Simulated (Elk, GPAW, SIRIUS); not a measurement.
# NaI: bulk modulus by level of theory

Symmetry: Fm-3m, No. 225, cubic system. Conventional cell: a = 6.473 Å, b = 6.473 Å, c = 6.473 Å, α = 90.00°, β = 90.00°, γ = 90.00°. I (site symmetry m-3m) is surrounded by 6 Na at 3.24 Å. Around Na (site symmetry m-3m) lie 6 I at 3.24 Å.

| rung | level | program and potentials | cutoff (eV) | k mesh | smearing | core time | chip | bulk modulus (GPa) | notes |
| --- | --- | --- | --- | --- | --- | --- | --- | --- | --- |
| GGA + dispersion | PBE+D3(BJ) | GPAW, GPAW PAW data sets (gpaw-data 1.2.1) | 800 | 6 × 6 × 6 | fermi-dirac 0.05 | 32 s | AMD EPYC 9R45 Zen 5 | 18.8 | - |
| GGA | PBE | GPAW, PAW data sets generated for this functional | 800 | 6 × 6 × 6 | fermi-dirac 0.05 | 32 s | AMD EPYC 9R45 Zen 5 | 15.0 | - |
| GGA | WC | GPAW, PAW data sets generated for this functional | 800 | 6 × 6 × 6 | fermi-dirac 0.05 | 35 s | AMD EPYC 9R45 Zen 5 | 16.7 | - |
| non-local van der Waals functional | optPBE-vdW | GPAW, GPAW PAW data sets (gpaw-data 1.2.1) | 800 | 6 × 6 × 6 | fermi-dirac 0.05 | 41 s | AMD EPYC 9R45 Zen 5 | 16.4 | potentials made for PBE |
| GGA | PBEsol | SIRIUS, PseudoDojo 0.4.1 PBEsol standard (scalar relativistic) | 1202 | 7 × 7 × 7 | fermi-dirac 0.05 | - | Arm Neoverse V1 | 17.4 | - |
| GGA | PBEsol | Elk, all-electron APW+lo, large basis | - | 7 × 7 × 7 | fermi-dirac 0.05 | - | AMD EPYC 7R13 Zen 3 | 17.0 | - |

Times are single runs on shared hosts, so they are rough; meshes, cutoffs and the tasks' sizes weigh on the time. Task: equation of state. All rows: no spin polarisation. Smearing widths are in eV. The cell comes from a database and isn't always the measured one. Meshes differ between rows, which moves values too. Meshes are those of the run's cell of 2 atoms unless a note names another. Runs on faulty files, with rough fits or with known faults for this quantity aren't shown. No row holds spin-orbit coupling.

By rung: GGA + dispersion 18.8; GGA 15.0 to 17.4; non-local van der Waals functional 16.4 (GPa).
